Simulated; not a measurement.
# YCo2Ge2 (I4/mmm): magnetic orders compared, part 2 of 2

Aim: at the geometry relaxed with parallel moments, start YCo2Ge2 (I4/mmm) in several magnetic orders and compare their energies.

DFT PBE, scalar-relativistic, plane waves, PAW.

**7. Antiferromagnetic, propagation vector (1/2, 1/2, 0)**

Contents of input.yaml:

```yaml
crystal:
  lattice:
    - [1.9769992, -1.9769992, -5.0768420102]
    - [1.9769992, -1.9769992, 5.0768420102]
    - [-3.9539983999, -3.9539983999, 0.0]
  atoms:
    - { symbol: "Y", position: [0.0, 0.0, 0.0] }
    - { symbol: Co, position: [-0.5, 0.0, -0.25], spin: 1.5 }
    - { symbol: Co, position: [0.0, 0.5, -0.25], spin: 1.5 }
    - { symbol: Ge, position: [-0.6278953644, 0.6278953644, 0.0] }
    - { symbol: Ge, position: [-0.3721046356, 0.3721046356, 0.0] }
    - { symbol: "Y", position: [0.5, 0.5, 0.5] }
    - { symbol: Co, position: [0.0, 0.5, 0.25], spin: -1.5 }
    - { symbol: Co, position: [0.5, 1.0, 0.25], spin: -1.5 }
    - { symbol: Ge, position: [-0.1278953644, 1.1278953644, 0.5] }
    - { symbol: Ge, position: [0.1278953644, 0.8721046356, 0.5] }
basis:
  ecutwfc: 420
  ecutrho_ratio: 4
kpoints:
  mp_grid: { grid: [6, 6, 6] }
hamiltonian:
  xc: pbe
scf:
  occupations: { method: gaussian, width: 0.05 }
  lower_state_search: "off"
output:
  forces: true
  stress: true
  eigenvalues: true
  populations: true
magnetization:
  spin_polarized: true
```

Launch:

```console
> dft run input.yaml --threads 2 --pin off --max-ram 5120MiB --backend cpu --events-out ev --progress --plain --runs-dir out
```

Standard output (excerpt; [...] marks lines left out):

```text
Warning: RAYON_NUM_THREADS=2 ignored (pool sized by the plan → 2); use --threads N
[...]
Pseudopotentials: kind: paw
Pseudopotential: Y, paw, valence charge 11, recommended cutoff 420 eV (normal), Y.paw
Pseudopotential: Co, paw, valence charge 17, recommended cutoff 420 eV (normal), Co.paw
Pseudopotential: Ge, paw, valence charge 14, recommended cutoff 420 eV (normal), Ge.paw
Functional definition: PBE
[...]
Crystal: 10 atoms, lattice volume = 158.744 Å³
Basis set: ecut = 420 eV, 3111 PW (Γ), exchange–correlation on 80×80×80 points (8 copies of the dense FFT grid, shifted against one another)
Bands: 92, of which v1, the nominal top of the filled ones, is band 73 counted from 1 (72 counted from 0)
Symmetry: 8 space group operations
Space group: Cmme (ITA 67), of the structure as read, at distance tolerance 5.4e-5 Å
Magnetic group: BNS 67.510 (UNI 608), of the structure as read, at distance tolerance 5.4e-5 Å
k-points: 52 of 216
[...]
Starting moments: Σ|m| = 6 μB on 4 of 10 sites
[...]
WARN: the starting moments were not kept: the SCF closed with an absolute magnetisation of 3.4e-5 μB, where they sum to 6 μB in size (4 sites). That is at most 0.1 of that sum. Measured as dr2_m measures the in/out step, that magnetisation stands 6.0e-10 eV from none, at or under the [...]
  atom   1  Y      0.00000000     0.00000000    -0.00000000
  atom   2  Co     0.00000000     0.00000000     0.00000000
  atom   3  Co     0.00000000     0.00000000     0.00000000
  atom   4  Ge     0.00000000     0.00000000    -0.00861227
  atom   5  Ge     0.00000000     0.00000000     0.00861227
  atom   6  Y     -0.00000000    -0.00000000    -0.00000000
  atom   7  Co     0.00000000     0.00000000     0.00000000
  atom   8  Co     0.00000000     0.00000000     0.00000000
[...]
--- Stress (GPa, compression-positive) ---
        0.010576      -0.005728      -0.000000
       -0.005728       0.010576       0.000000
        0.000000       0.000000      -0.097676
  P = ⅓ Tr σ = -0.0255 GPa (-0.255 kbar)
--- Band table (eV; the first three rows and the last of 104) ---
[...]
--- Löwdin populations: 10 sites ---
  site symbol       q [e]    m [muB]
     0      Y     10.6169    -0.0000
     1     Co     16.5498     0.0000
     2     Co     16.5498     0.0000
     3     Ge     14.4299     0.0000
     4     Ge     14.4299     0.0000
     5      Y     10.6169    -0.0000
     6     Co     16.5498    -0.0000
     7     Co     16.5498    -0.0000
     8     Ge     14.4299     0.0000
     9     Ge     14.4299     0.0000
  spilling = 0.005805 (of n_electrons = 146.000000)
```

Run time: 2.4 min. Hardware: 2 threads of Intel Xeon at 2.50GHz (Skylake/Cascade Lake), shared host; peak memory 1.2 GiB.

Result: volume 15.874 Å³/atom, pressure -0.03 GPa, no gap, no moment left.

In this order, neighbours among magnetic atoms: 2 of 4 parallel, 0 of 4 parallel (shell by shell, nearest first).

**8. Antiferromagnetic, propagation vector (1/2, 1/2, 0)**

input.yaml: that of step 7 with these lines changed.

```diff
@@ -8,3 +8,3 @@
     - { symbol: Co, position: [-0.5, 0.0, -0.25], spin: 1.5 }
-    - { symbol: Co, position: [0.0, 0.5, -0.25], spin: 1.5 }
+    - { symbol: Co, position: [0.0, 0.5, -0.25], spin: -1.5 }
     - { symbol: Ge, position: [-0.6278953644, 0.6278953644, 0.0] }
@@ -13,3 +13,3 @@
     - { symbol: Co, position: [0.0, 0.5, 0.25], spin: -1.5 }
-    - { symbol: Co, position: [0.5, 1.0, 0.25], spin: -1.5 }
+    - { symbol: Co, position: [0.5, 1.0, 0.25], spin: 1.5 }
     - { symbol: Ge, position: [-0.1278953644, 1.1278953644, 0.5] }
```

Launch:

```console
> dft run input.yaml --threads 2 --pin off --max-ram 5120MiB --backend cpu --events-out ev --progress --plain --runs-dir out
```

Standard output (excerpt; [...] marks lines left out):

```text
Warning: RAYON_NUM_THREADS=2 ignored (pool sized by the plan → 2); use --threads N
[...]
[... 5 set-up lines as earlier in the session ...]
[...]
Crystal: 10 atoms, lattice volume = 158.744 Å³
Basis set: ecut = 420 eV, 3111 PW (Γ), exchange–correlation on 80×80×80 points (8 copies of the dense FFT grid, shifted against one another)
Bands: 92, of which v1, the nominal top of the filled ones, is band 73 counted from 1 (72 counted from 0)
[... 1 set-up line as earlier in the session ...]
Space group: Cccm (ITA 66), of the structure as read, at distance tolerance 5.4e-5 Å
Magnetic group: BNS 66.500 (UNI 598), of the structure as read, at distance tolerance 5.4e-5 Å
k-points: 52 of 216
[...]
Starting moments: Σ|m| = 6 μB on 4 of 10 sites
[...]
WARN: the starting moments were not kept: the SCF closed with an absolute magnetisation of 4.0e-5 μB, where they sum to 6 μB in size (4 sites). That is at most 0.1 of that sum. Measured as dr2_m measures the in/out step, that magnetisation stands 7.7e-10 eV from none, at or under the [...]
  atom   1  Y      0.00000000    -0.00000000     0.00000000
  atom   2  Co    -0.00000000     0.00000000     0.00000000
  atom   3  Co    -0.00000000     0.00000000     0.00000000
  atom   4  Ge     0.00000000    -0.00000000    -0.00860243
  atom   5  Ge    -0.00000000     0.00000000     0.00860243
  atom   6  Y      0.00000000    -0.00000000     0.00000000
  atom   7  Co    -0.00000000     0.00000000     0.00000000
  atom   8  Co    -0.00000000     0.00000000     0.00000000
[...]
--- Stress (GPa, compression-positive) ---
        0.010655      -0.005756       0.000000
       -0.005756       0.010655      -0.000000
        0.000000      -0.000000      -0.097651
  P = ⅓ Tr σ = -0.0254 GPa (-0.254 kbar)
--- Band table (eV; the first three rows and the last of 104) ---
[...]
--- Löwdin populations: 10 sites ---
  site symbol       q [e]    m [muB]
     0      Y     10.6169    -0.0000
     1     Co     16.5498     0.0000
     2     Co     16.5498    -0.0000
     3     Ge     14.4299     0.0000
     4     Ge     14.4299     0.0000
     5      Y     10.6169    -0.0000
     6     Co     16.5498    -0.0000
     7     Co     16.5498     0.0000
     8     Ge     14.4299     0.0000
     9     Ge     14.4299     0.0000
  spilling = 0.005805 (of n_electrons = 146.000000)
```

Run time: 2 min. Hardware: 2 threads of Intel Xeon at 2.50GHz (Skylake/Cascade Lake), shared host; peak memory 1.2 GiB.

This gives: volume 15.874 Å³/atom, pressure -0.03 GPa, metallic, no moment left.

In this order, neighbours among magnetic atoms: 2 of 4 parallel, 0 of 4 parallel (shell by shell, nearest first).

**9. No spin polarisation**

Contents of input.yaml:

```yaml
crystal:
  lattice:
    - [-1.9769992, 1.9769992, 5.0768420102]
    - [1.9769992, -1.9769992, 5.0768420102]
    - [1.9769992, 1.9769992, -5.0768420102]
  atoms:
    - { symbol: "Y", position: [0.0, 0.0, 0.0] }
    - { symbol: Co, position: [0.75, 0.25, 0.5] }
    - { symbol: Co, position: [0.25, 0.75, 0.5] }
    - { symbol: Ge, position: [0.6278953644, 0.6278953644, 0.0] }
    - { symbol: Ge, position: [0.3721046356, 0.3721046356, 0.0] }
basis:
  ecutwfc: 420
  ecutrho_ratio: 4
kpoints:
  mp_grid: { grid: [14, 14, 14] }
hamiltonian:
  xc: pbe
scf:
  occupations: { method: gaussian, width: 0.05 }
output:
  forces: true
  stress: true
  eigenvalues: true
```

Launch:

```console
> dft run input.yaml --threads 2 --pin off --max-ram 5120MiB --backend cpu --events-out ev --progress --plain --runs-dir out
```

Standard output (excerpt; [...] marks lines left out):

```text
Warning: RAYON_NUM_THREADS=2 ignored (pool sized by the plan → 2); use --threads N
[...]
[... 5 set-up lines as earlier in the session ...]
[...]
Crystal: 5 atoms, lattice volume = 79.372 Å³
Basis set: ecut = 420 eV, 1573 PW (Γ), FFT grids on a1+a3, a2+a3, a3, exchange–correlation on 54×54×80 points (8 copies of the dense FFT grid, shifted against one another)
Bands: 44, of which v1, the nominal top of the filled ones, is band 37 counted from 1 (36 counted from 0)
[... 1 set-up line as earlier in the session ...]
Space group: I4/mmm (ITA 139), of the structure as read, at distance tolerance 4.3e-5 Å
k-points: 244 of 2744
[...]
SCF iter   1: F=—  HF=-22693.998996 eV  |F-HF|=—  |Δ(HF+E_count)|=         —  Δρ=3.77e-3  dr2=7.65e-3  ethr=1.77e-3  ⟨swp⟩=6.1  Hψ=37037  notcnv=0  defer=39
[...]
SCF iter   8: F=-22693.998372 eV  HF=-22693.998372 eV  |F-HF|=4.83e-9  |Δ(HF+E_count)|=   9.70e-9  Δρ=3.76e-6  dr2=6.66e-9  ethr=1.37e-10  ⟨swp⟩=4.1  Hψ=31610  notcnv=0
[...]
SCF converged after 8 iterations
Free energy (F): -22693.998372 eV
[...]
E sigma→0 (E₀):  -22693.996220 eV
Entropy (-TS):   -0.004304 eV (-0.861 meV/atom)
Fermi energy:    14.425110 eV
[...]
--- Forces (eV/Å), atoms counted from 1 ---
  atom   1  Y     -0.00000000     0.00000000     0.00000000
  atom   2  Co     0.00000000    -0.00000000     0.00000000
  atom   3  Co     0.00000000    -0.00000000     0.00000000
  atom   4  Ge     0.00000000     0.00000000    -0.00033142
  atom   5  Ge    -0.00000000     0.00000000     0.00033142
[...]
--- Stress (GPa, compression-positive) ---
        0.015519      -0.000000       0.000000
       -0.000000       0.015519       0.000000
       -0.000000      -0.000000      -0.005984
  P = ⅓ Tr σ = 0.0084 GPa (0.084 kbar)
--- Band table (eV; the first three rows and the last of 244) ---
[...]
```

Wall time 43 s (2 threads of Intel Xeon at 2.50GHz (Skylake/Cascade Lake), shared host); peak memory 0.85 GiB.

Read off: volume 15.874 Å³/atom, pressure 0.01 GPa, metallic.

**10. The orders side by side**

Orders of one name are numbered as they were run above.

```tsv
order	above the lowest (meV/atom)	largest moment (μB)	pressure (GPa)	gap on the mesh (eV)	order kept
ferromagnetic	0.0	0.00	0.0	0.00	no
antiferromagnetic, in the cell as typed	0.0	0.00	0.0	0.00	no
antiferromagnetic, propagation vector (1, 1, 1) (1)	0.0	0.00	0.0	0.00	no
antiferromagnetic, propagation vector (1, 1, 1) (2)	0.0	0.00	0.0	0.00	no
antiferromagnetic, propagation vector (1/2, 1/2, 0) (1)	0.0	0.00	0.0	0.00	no
antiferromagnetic, propagation vector (1/2, 1/2, 0) (2)	0.0	0.00	0.0	0.00	no
no spin polarisation	0.0	0.00	0.0	0.00	yes
```

The first row is the run of the earlier session that started with parallel moments (-4538.7992 eV/atom). A larger cell is measured against the parallel state in that same cell where that was run, so that mesh errors cancel.

The work goes on in this order: no spin polarisation, the lowest.

**11. Seeking zero pressure in the chosen order**

input.yaml: that of step 9 with these lines changed.

```diff
@@ -24 +24,5 @@
   eigenvalues: true
+relax:
+  f_tol: 0.01
+  max_steps: 30
+  cell: { stress_tol: 0.05 }
```

Launch:

```console
> dft run input.yaml --threads 2 --pin off --max-ram 5120MiB --backend cpu --events-out ev --progress --plain --runs-dir out
```

Standard output (excerpt; [...] marks lines left out):

```text
Warning: RAYON_NUM_THREADS=2 ignored (pool sized by the plan → 2); use --threads N
[...]
[... 5 set-up lines as earlier in the session ...]
[...]
Crystal: 5 atoms, lattice volume = 79.372 Å³
Basis set: ecut = 420 eV, 1573 PW (Γ), FFT grids on a1+a3, a2+a3, a3, exchange–correlation on 54×54×80 points (8 copies of the dense FFT grid, shifted against one another)
Bands: 44, of which v1, the nominal top of the filled ones, is band 37 counted from 1 (36 counted from 0)
[... 2 set-up lines as earlier in the session ...]
k-points: 244 of 2744
[...]
  atom   5  Ge     0.00000000    -0.00000000     0.00033425
[...]
--- Stress (GPa, compression-positive) ---
        0.015396      -0.000000      -0.000000
       -0.000000       0.015396      -0.000000
        0.000000       0.000000      -0.006097
  P = ⅓ Tr σ = 0.0082 GPa (0.082 kbar)
--- Band table (eV; the first three rows and the last of 244) ---
[...]
--- Relaxed structure (1 steps of the walk, 1 accepted, 1 SCFs on fresh bases) ---
  F+E_penalty+E_count = -22693.99837173 eV   max|allowed force component| = 3.343e-4 eV/Å   (the final SCF, on the basis selected at the relaxed cell)
  cell:  # Å, volume = 79.3719 Å³
    - [-1.9769992, 1.9769992, 5.0768420102]
    - [1.9769992, -1.9769992, 5.0768420102]
    - [1.9769992, 1.9769992, -5.0768420102]
  atoms:
    - { symbol: Y, position: [0.0, 0.0, 0.0] }
    - { symbol: Co, position: [0.75, 0.24999999999999997, 0.49999999999999994] }
    - { symbol: Co, position: [0.24999999999999997, 0.75, 0.49999999999999994] }
    - { symbol: Ge, position: [0.6278953644, 0.6278953644, 0.0] }
    - { symbol: Ge, position: [0.3721046356, 0.3721046356, 0.0] }
```

Wall time 1.8 min (2 threads of Intel Xeon at 2.50GHz (Skylake/Cascade Lake), shared host); peak memory 0.89 GiB.

How the relaxation went:

```tsv
step	energy from step 1 (meV/atom)	largest force component (eV/Å)	pressure (GPa)	volume (Å³/atom)
1	0.0	0.000	0.01	15.874
2	0.0	0.000	0.01	15.874
```

Step 1 is the start. Step 2 repeats the geometry before it on a plane-wave basis chosen anew for the final cell, which leaves the energy as it was. The run keeps the 16 symmetry operations that it found, so it can't reach a distortion that breaks them.

Read off: volume 15.874 Å³/atom, pressure 0.01 GPa, a metal on this mesh.

**12. Outcome**

The summary covers parts 1 to 2.

| quantity | value |
| --- | --- |
| orders tried | 7 |
| lowest | no spin polarisation |
| largest moment there | 0.00 μB |
| volume in the chosen order | 15.87 Å³/atom at 0.01 GPa |

In words: Of the orders that kept their pattern, the lowest is: no spin polarisation. Where the order wasn't kept, moments died or turned during the run, so that row belongs to another state than the one started. Only these orders were tried, at zero temperature; the one found in experiment may not be among them. A run loses the moments it was seeded with; other starts can end magnetic.
